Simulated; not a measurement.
## Cd2SeS: the effect of functional

Cd2SeS:

```
Cd Se S
1.0
     4.23957    0.00000    0.00000
    -2.11978    3.67157    0.00000
     0.00000    0.00000    6.91316
Cd Se S
2 1 1
Direct
  0.33333 0.66667 0.00964
  0.00000 0.00000 0.49023
  0.33333 0.66667 0.62575
  0.00000 0.00000 0.12238
```

The cell comes from a database or a generator and needn't be the stable form of this composition.

The cell isn't the ideal one: volume scaled by 0.96.

Alike in all runs:

* Program: an electronic-structure code
* Task: single point
* Potentials or basis: all-electron LAPW, scalar-relativistic
* Cutoff: 255 eV (chosen from the basis error)
* Basis error allowed: 0.002 eV/atom
* k mesh: 7 × 7 × 4
* Occupations: fermi-dirac, width 0.05 eV
* Spin: no spin polarisation

| functional | gap on the mesh (eV) | pressure (GPa) | largest force (eV/Å) |
| --- | --- | --- | --- |
| LDA | 0.50 | -3.0 | 0.04 |
| PBEsol | ? | ? | ? |
| r2SCAN | 1.25 | 0.4 | 0.04 |

What does the run with functional PBEsol give?

gap on the mesh 0.65 eV; pressure -1.0 GPa; largest force 0.05 eV/Å.

Wall times with 4 atoms in the input: PBEsol single point, 53 s; r2SCAN single point, 58 s; LDA single point, 62 s. They ran on 2 threads of Intel Xeon at 2.5 GHz (Skylake/Cascade Lake). The times give a sense of scale, and aren't a controlled comparison. The hosts were shared, and the program was a development build.
